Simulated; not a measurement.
Runs of the program on MgAu. It takes space group Pm-3m (No. 221, cubic). Conventional cell: a = 3.259 Å, b = 3.259 Å, c = 3.259 Å, α = 90.00°, β = 90.00°, γ = 90.00°. Au (site symmetry m-3m) is surrounded by 8 Mg at 2.82 Å. Mg (site symmetry m-3m) has 8 Au at 2.82 Å as nearest neighbours.

```tsv
level	cutoff (eV)	gap on the mesh (eV)	pressure (GPa)	relaxed volume (Å³/atom)
r2SCAN	500	none	0.0	17.57
BLYP	420	none	0.0	19.02
RPBE	420	none	0.0	18.75
PBEsol	420	none	0.0	(b)
PBE	420	none	0.0	18.13
LDA	420	none	0.0	(a)
revPBE	420	none	0.0	18.60
```

Alike in all rows: task relaxation of cell and atoms; potentials or basis built-in PAW; no spin polarisation; cell relaxed; k mesh 8 × 8 × 8; smearing fermi-dirac 0.05 eV.

Task: Fill in the values left out.

Result: (a) 16.74; (b) 17.36.

Caveats: the plane-wave basis is chosen anew once the cell has moved, so the energies of steps on either side of that aren't comparable; the PAW data sets come from PBE, with cores solved anew for the run's functional, which leaves a small shift of forces and pressure (some runs).

A k mesh can miss the band edges, and the runs leave out spin-orbit coupling on Au.

A gap of «none» marks a metal or a gap under the smearing width.

Time and hardware: 7 timed runs behind this (inputs of 2 atoms) needed 3.3 to 7.2 s of wall time each (median 4.5 s), on 2 threads of Arm Neoverse V1. For example: PBEsol cell relaxation, 3.3 s; PBE cell relaxation, 4.4 s; RPBE cell relaxation, 4.6 s; r2SCAN cell relaxation, 7.2 s. This isn't a like-for-like benchmark. The hosts were shared, so the times are rough. The program was a development build.
